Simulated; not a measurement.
Structures of LiMg: which is lowest?

Plane-wave DFT with scalar-relativistic PAW potentials, cutoff 500 eV, Γ-centred meshes chosen by cell and gap, Gaussian smearing with energies taken to zero width. Every cell was relaxed (cell and atoms) in a run of its own, within the symmetry of its start. Functional: r2SCAN.

Relaxed structures (starts from databases or built by putting these elements on another compound's sites):
A. Pm-3m, 2 atoms in the computed cell, a = 3.429 Å; sites (symmetry × multiplicity) Li m-3m × 1, Mg m-3m × 1; start: database
B. C2, 6 atoms in the computed cell, a = 8.915 Å, b = 5.582 Å, c = 5.653 Å, β = 116.7°; sites (symmetry × multiplicity) Li 1 × 4 + 2 × 2, Mg 1 × 4 + 2 × 2; start: database
C. Cmmm, 6 atoms in the computed cell, a = 3.391 Å, b = 14.666 Å, c = 4.908 Å; sites (symmetry × multiplicity) Li m2m × 4 + mmm × 2, Mg m2m × 4 + mmm × 2; start: database
D. P-6m2, 6 atoms in the computed cell, a = 3.142 Å, c = 15.237 Å; sites (symmetry × multiplicity) Li -6m2 × 1 + 3m. × 2, Mg -6m2 × 1 + 3m. × 2; start: database

Rank them by energy. Could pressure change the order?

| structure | group | E − E(lowest) (meV/atom) | V (Å³/atom) | gap on mesh (eV) |
| --- | --- | --- | --- | --- |
| A | Pm-3m | 0.0 | 20.16 | 0.00 |
| C | Cmmm | 3.2 | 20.34 | 0.00 |
| B | C2 | 26.5 | 20.94 | 0.00 |
| D | P-6m2 | 45 | 21.71 | 0.00 |

A and C are level within the 5 meV/atom that separate runs leave open. The two lowest differ in volume by under 3 %, too little for a first-order estimate of what pressure does to that pair (other pairs aren't weighed here). Other structures may lie lower than all of these, and vibrations aren't counted.

Time and hardware: 4 timed runs behind this (r2SCAN cell relaxation; inputs of 2 to 6 atoms) took 5.7 s to 6.9 min of wall time each, on 2 threads of various Arm Neoverse processors. Launch command: `dft run input.yaml --threads 2 --pin off --max-ram 5120MiB --backend cpu --events-out ev --progress --plain --runs-dir out`. The hosts were shared with other jobs. The program was a development build.
